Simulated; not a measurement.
## SiO$_{2}$: Ti on a Si site

All numbers below come from an electronic-structure code, DFT PBE, scalar-relativistic, plane waves, PAW. Run with 420 eV cutoff, 2×2×2 k-mesh, Gaussian smearing of 0.01 eV, collinear spin.

Host crystal, relaxed:

```xyz
6
Lattice="-2.5131 2.5131 3.6859 2.5131 -2.5131 3.6859 2.5131 2.5131 -3.6859" Properties=species:S:1:pos:R:3 pbc="T T T"
Si    0.0000    0.0000    0.0000
Si    0.0000    2.5131    1.8429
O     0.4648    1.2566    0.9215
O     1.2566    2.9780    2.7644
O    -1.2566    2.0483    2.7644
O    -0.4648    3.7697    0.9215
```

Supercell of 48 atoms, rows in host cell vectors: 0 -2 -2; -2 0 -2; 2 2 2. Atoms relax at the host's cell, keeping the symmetry that the supercell leaves at the site. The cell is small, so energies carry finite-size errors of tenths of an eV. The host's Kohn–Sham gap is 5.74 eV. Atoms are taken from and returned to the elements' standard states. Charged cells are corrected for image charges with the computed static dielectric tensor (mean 4.0) and aligned with the host's potential at far atoms (alignment terms reach 0.17 eV; the program doubts the alignment in some charges, where it is up to 0.17 eV). No band-filling term is added, and the Fermi level counts from the host's valence band top.

Starting moments were lost in some runs.

Defect: Ti on a Si site set at (0.000, 0.000, 0.000) of the host cell. Before relaxation its nearest neighbours are 4 O at 1.63 Å.

| charge | E_f at the valence band top (eV) | over the neutral state (eV) | moment (μB) | largest move (Å) | atoms near the site |
| --- | --- | --- | --- | --- | --- |
| +1 | -0.03 | 0.35 | 0.50 | 0.24 | 4 O at 1.81 Å |
| 0 | -0.38 | 0.00 | 0.00 | 0.24 | 4 O at 1.81 Å |
| -1 | 5.28 | 5.66 | 1.00 | 0.40 | 4 O at 1.91 Å |

Among the charges computed the stable one is 0 at the valence band top, changing to -1 at 5.66 eV. In charge +1 the extra carrier would gain by moving to a band edge of the host, so it isn't bound in the gap. In charge +1 the cell has partly filled bands: a level of the defect may be part filled, the carrier may sit in the host's bands, or levels may cross between the k points, so transitions that involve it are doubtful. Without the alignment that the program doubts, the level (0/-1) would lie at 5.81 eV, outside the gap, so these runs don't decide whether the defect changes charge there. Fractional moments come from partly filled bands of the small cell.

Run times: 7 of the runs behind this (inputs of 2 to 48 atoms) took 1.4 s to 6.8 min of wall time each (median 39 s), on 1 to 4 threads of Arm Neoverse V1 (where recorded). Of these: PBE single point, 12 s on 4 threads; PBE relaxation (3 runs), 3.6 to 6.8 min each on 4 threads. Launch command of the longest: `dft run input.yaml --threads 4 --pin off --max-ram 10240MiB --backend cpu --events-out ev --progress --plain --runs-dir out`. The times give a sense of scale, and aren't a controlled comparison. Some machines were shared with other jobs. The program was a development build.
